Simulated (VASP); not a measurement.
Crystal: TaSe2.

```
CELL_PARAMETERS angstrom
3.50985 0.00000 0.00000
-1.75492 3.03962 0.00000
0.00000 0.00000 6.59960
ATOMIC_POSITIONS crystal
Ta 0.00000 0.00000 0.00000
Se 0.33333 0.66667 0.24661
Se 0.66667 0.33333 0.75339
```

The cell is a database's computed one.

```yaml
Program: VASP 6.6.1
Task: relaxation of cell and atoms
Functional: revPBE
Dispersion: D3
Potentials_or_basis: VASP PAW PBE potentials, release 64 (Ta_pv, Se)
Cutoff: 600 eV
k_mesh: 9 × 9 × 4
Occupations: fermi-dirac, width 0.05 eV
Spin: no spin polarisation
```

At the start: pressure 0.6 GPa; volume 23.47 Å³/atom.

Question: How do energy, volume and symmetry change on relaxing?

Answer: Over 10 steps the energy falls by 14.3 meV/atom and the volume is 21.98 Å³/atom (-6.4 %); space group P-3m1 (No. 164, to 0.05 Å).

Step by step:
| step | energy change (eV) | largest force (eV/Å) | pressure (GPa) | volume (Å³) |
| --- | --- | --- | --- | --- |
| 1 | 0.0000 | 0.4628 | 0.57 | 70.41 |
| 2 | -0.0038 | 0.0766 | -2.15 | 71.26 |
| 3 | -0.0072 | 0.1383 | -1.07 | 70.91 |
| 4 | -0.0172 | 0.1088 | -0.67 | 69.85 |
| 5 | -0.0262 | 0.0523 | 0.30 | 67.54 |
| 6 | -0.0357 | 0.0055 | 0.02 | 66.98 |
| 7 | -0.0421 | 0.0843 | -0.38 | 66.08 |
| 8 | -0.0387 | 0.2241 | 1.46 | 65.16 |
| 9 | -0.0427 | 0.0013 | 0.11 | 65.83 |
| 10 | -0.0428 | 0.0023 | -0.01 | 65.94 |

Final structure:
```yaml
crystal:
  lattice:
    - [3.49158, 0.00000, 0.00000]
    - [-1.74579, 3.02380, 0.00000]
    - [0.00000, 0.00000, 6.24518]
  atoms:
    - { symbol: Ta, position: [0.00000, 0.00000, 0.00000] }
    - { symbol: Se, position: [0.33333, 0.66667, 0.26494] }
    - { symbol: Se, position: [0.66667, 0.33333, 0.73506] }
```

Caveat: the PAW data sets were made with another functional, which shifts forces and pressure a little.

Timing: the revPBE+D3 cell relaxation behind this (3 atoms in its input) took 3.2 min (wall time) on one MPI rank of AMD EPYC 9R45 (Zen 5). Command: `mpirun -np 1 vasp_std > vasp.out`. The host was shared with other jobs, which can slow a run.
